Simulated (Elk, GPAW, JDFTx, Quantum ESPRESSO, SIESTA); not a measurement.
**One calculation of BP, 5 ways**

```
CELL_PARAMETERS angstrom
0.00000 2.26900 2.26900
2.26900 0.00000 2.26900
2.26900 2.26900 0.00000
ATOMIC_POSITIONS crystal
P 0.75000 0.75000 0.75000
B 0.00000 0.00000 0.00000
```

Alike in all runs: task equation of state; functional LDA; k mesh 10 × 10 × 10; occupations fermi-dirac, width 0.05 eV; no spin polarisation; no spin-orbit coupling. LDA stands for any of its common fits.

| program and potentials | plane-wave cutoff (eV) | notes | equilibrium volume (Å³/atom) | bulk modulus (GPa) |
| --- | --- | --- | --- | --- |
| SIESTA, files PseudoDojo sr-lda-0.4.1-standard, DZP (energy shift 0.003 Ry) | - | atomic basis | 11.53 | 169.0 |
| GPAW, the program's PAW data sets (release 1.2.1) made for this functional | 800 | - | 11.34 | 176.0 |
| Quantum ESPRESSO, PseudoDojo 0.4.1 SR LDA standard | 1034 | - | 11.29 | 174.7 |
| Elk, all-electron APW+lo, large basis | - | - | 11.32 | 175.8 |
| JDFTx, PseudoDojo-SR-LDA-0.4.1-standard | 1034 | - | 11.29 | 174.7 |

The equilibrium volume spans 11.29 (Quantum ESPRESSO, PseudoDojo 0.4.1 SR LDA standard) to 11.53 Å³/atom (SIESTA, files PseudoDojo sr-lda-0.4.1-standard, DZP (energy shift 0.003 Ry)), with all-electron results at 11.32. The bulk modulus spans 169.0 (SIESTA, files PseudoDojo sr-lda-0.4.1-standard, DZP (energy shift 0.003 Ry)) to 176.0 GPa (GPAW, the program's PAW data sets (release 1.2.1) made for this functional), with all-electron results at 175.8. Rows in atomic bases carry the error of their basis and grid, which can be large.

The functional is the same throughout but for its coding, so the spread measures potentials, basis and numerics; runs on potential files found faulty are left out.

BP comes out as a compact, stiff solid in every row, as expected for short, strongly covalent sp³ bonds between atoms of similar electronegativity, with boron's 2p shell having no p core beneath it. All five equilibrium volumes are smaller than that of the listed cell, in keeping with the usual overbinding of LDA.

Quantum ESPRESSO and JDFTx agree to every printed digit, so their small offset from Elk probably comes from the shared pseudopotentials rather than from either plane-wave code. SIESTA uses the same potential family yet gives a larger and softer crystal, which points to its orbital basis or real-space grid; limited flexibility of the orbitals in the compressed bonds is a plausible cause. Larger volume does not mean lower stiffness throughout: GPAW lies slightly above Elk in both quantities. The close agreement among the other four rows supports the numerical reliability of the LDA equation of state, not the accuracy of LDA itself for BP.

Wall time of the runs with 2 atoms in the input, where recorded: LDA equation of state in Quantum ESPRESSO, 67 s on one thread. They ran on various AMD EPYC, Arm Neoverse and Intel Xeon processors. Each time covers all that its run computed. The hosts were shared with other jobs. Quantum ESPRESSO was version 7.5.
